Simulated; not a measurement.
HgBr: pressure against volume, fitted

```
CELL_PARAMETERS angstrom
-2.33000 2.33000 5.56000
2.33000 -2.33000 5.56000
2.33000 2.33000 -5.56000
ATOMIC_POSITIONS crystal
Hg 0.10800 0.10800 0.00000
Hg 0.89200 0.89200 0.00000
Br 0.35800 0.35800 0.00000
Br 0.64200 0.64200 0.00000
```

Atom numbers follow the list: Hg1, Hg2, Br3, Br4.

The geometry is COD entry 1011070, unchecked; take it as a test cell. It is an old determination, and later ones may differ.

No spin–orbit coupling, which matters for the heavy atoms here.

The calculation used an electronic-structure code, DFT, PBEsol, all-electron LAPW, scalar-relativistic.

Numerical set-up: a Γ-centred 7×7×7 k mesh, Fermi–Dirac smearing of 0.02 eV, basis error target 1 meV/atom, no spin polarisation.

The cell is scaled evenly. Fractional coordinates are held (clamped ions).

| V (Å³/atom) | P (GPa) |
| --- | --- |
| 28.374 | 3.05 |
| 28.977 | 1.97 |
| 29.581 | 1.01 |
| 29.883 | 0.58 |
| 30.185 | 0.17 |
| 30.487 | -0.21 |
| 30.788 | -0.57 |
| 31.392 | -1.23 |

**Question.** Fit a third-order Birch–Murnaghan curve to the pressures.

**Answer.** P = (3B0/2)(y^(7/2) − y^(5/2))[1 + (3/4)(B0′ − 4)(y − 1)] with y = (V0/V)^(2/3) fits within 0.01 GPa for V0 = 30.317 Å³/atom, B0 = 38.6 GPa and B0′ = 5.28.

**Question.** Predict the pressure at the withheld volume, 31.996 Å³/atom.

**Answer.** There y = 0.9647, so the fit gives -1.81 GPa; the run gave -1.80 GPa.

Time and hardware: 9 timed runs behind this (inputs of 4 atoms) took 3.9 to 6.9 min of wall time each (median 4.3 min), on one thread of Arm Neoverse V1. Launch command: `dft run input.yaml --threads 1 --pin off --max-ram 4096MiB --backend cpu --events-out ev --progress --plain --runs-dir out`. The hosts were shared with other jobs. The program was a development build.
